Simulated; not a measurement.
**Calculated gradients around a point defect for TiO2 with nitrogen replacing O**

Defect: nitrogen replacing O, cell charge -1, 36 atoms; a supercell of TiO2 (rutile type, P4_2/mnm) built from a structure deposited in the COD, with the ions relaxed around the defect (PBE).

Space group Pmm2 (No. 25); a = 6.4944, b = 8.8722, c = 6.4944 Å.

| site | Wyckoff | site symmetry | x | y | z |
| --- | --- | --- | --- | --- | --- |
| Ti1 | 1a | mm2 | 0.0000 | 0.0000 | 0.0128 |
| Ti2 | 2g | m.. | 0.0000 | 0.3333 | 0.9872 |
| Ti4 | 1c | mm2 | 0.5000 | 0.0000 | 0.4964 |
| Ti5 | 2h | m.. | 0.5000 | 0.3333 | 0.5022 |
| Ti7 | 2g | m.. | 0.0000 | 0.1602 | 0.4961 |
| Ti8 | 1b | mm2 | 0.0000 | 0.5000 | 0.4858 |
| Ti10 | 2h | m.. | 0.5000 | 0.1671 | 0.9972 |
| Ti11 | 1d | mm2 | 0.5000 | 0.5000 | 0.0066 |
| N | 1a | mm2 | 0.0000 | 0.0000 | 0.3043 |
| O14 | 2g | m.. | 0.0000 | 0.3341 | 0.3043 |
| O16 | 1c | mm2 | 0.5000 | 0.0000 | 0.8056 |
| O17 | 2h | m.. | 0.5000 | 0.3347 | 0.8063 |
| O19 | 4i | 1 | 0.3064 | 0.1676 | 0.5036 |
| O20 | 2f | .m. | 0.3052 | 0.5000 | 0.5004 |
| O22 | 4i | 1 | 0.8023 | 0.1679 | 0.9980 |
| O23 | 2f | .m. | 0.8026 | 0.5000 | 0.0036 |
| O25 | 1a | mm2 | 0.0000 | 0.0000 | 0.6960 |
| O26 | 2g | m.. | 0.0000 | 0.3377 | 0.6993 |
| O28 | 1c | mm2 | 0.5000 | 0.0000 | 0.1974 |
| O29 | 2h | m.. | 0.5000 | 0.3324 | 0.1976 |

One atom of each set is listed; the run and its k-mesh use a cell of 36 atoms with edges of 6.49, 6.49, 8.87 Å.

Level of theory: DFT, PBE, plane waves and PAW, scalar-relativistic, 420 eV cutoff, Γ-centred 3×3×2 k-points, Fermi–Dirac smearing 0.01 eV, cell charge -1.

Conventions: |V_zz| ≥ |V_yy| ≥ |V_xx|, η = (V_xx − V_yy)/V_zz, C_Q = eQV_zz/h.

Moments used: Q(14N) = 20.44 mb; Q(47Ti) = 302.0 mb; Q(17O) = -25.58 mb.

The last gradient column comes from a run on the pure host: its own cell of 6 atoms at the same lattice, PBE, 7×7×11 k-points, ions relaxed with PBE. Small differences can come from the two k-meshes. Its pressure is 5 GPa.

Q: List the sites by distance from the defect with their parameters.

A: The run is not spin-polarised.

```tsv
site	atoms alike	distance (Å)	to the next image (Å)	V_zz (10²¹ V/m²)	η	C_Q (MHz)	V_zz (η) in the pure host
N	1	0.00	6.49	1.73	0.19	0.854	O 2.39 (1.00)
Ti7	2	1.89	5.44	-3.05	0.85	-22.3	-1.99 (0.09)
Ti1	1	1.89	4.60	2.44	0.94	17.8	-1.99 (0.09)
O25	1	2.54	3.95	-1.86	0.94	1.15	2.39 (1.00)
O22	4	2.80	4.92	-2.92	0.78	1.81	2.39 (1.00)
O19	4	2.80	4.92	2.24	0.98	-1.38	2.39 (1.00)
O14	2	2.96	5.91	2.43	0.49	-1.50	2.39 (1.00)
O28	1	3.32	3.32	-2.52	0.76	1.56	2.39 (1.00)
Ti4	1	3.48	3.48	-2.33	0.02	-17.0	-1.99 (0.09)
Ti2	2	3.60	5.33	1.51	0.24	11.0	-1.99 (0.09)
O26	2	3.94	4.94	-1.99	0.50	1.23	2.39 (1.00)
Ti10	2	4.09	4.09	-1.52	0.79	-11.1	-1.99 (0.09)
O17	2	5.46	5.46	-2.70	0.91	1.67	2.39 (1.00)
Ti11	1	5.83	5.83	-1.59	0.53	-11.6	-1.99 (0.09)
```

The nearest sites are listed, then the nearest (where missing) and the farthest of each element: 14 of 20 sites, with |V_zz| up to 3.06 on the others.

Against the pure host, among the host's own atoms, the gradient tensor moves most on Ti1 at 1.89 Å, by 3.45 along its most changed direction (V_zz from -1.99 to 2.44, now along another axis); on Ti11, the farthest listed (5.83 Å), it moves by 0.71. On Ti1, O25, O22, O28, Ti2, O26 and O17 the largest value lies along another axis than in the host, so the two V_zz can't be compared directly.

The impurity has 3 Ti at 1.89 Å.

The defect repeats with the cell of 36 atoms, so it feels its images. O28, Ti4, Ti10, O17 and Ti11 lie about as near to a second image as to the first, so V_zz and η there (zeros too) aren't those beside a lone defect. The relaxation keeps the site symmetry mm2 of the start, so the impurity can move only along its axis; a start off the site could end lower. A uniform background compensates the cell's charge. Where η is near 1 the sign of V_zz means little.

Run times: of two timed runs behind this (inputs of 6 to 36 atoms), the shorter took 16 s of wall time and the longer 5.1 min, on one thread of Arm Neoverse V2 or Intel Xeon Platinum 8488C (Sapphire Rapids). Launch command: `dft run input.yaml --threads 1 --pin off --max-ram 3072MiB --backend cpu --events-out ev --progress --plain --runs-dir out`. The machines were shared, so the times are rough. The program was a development build.
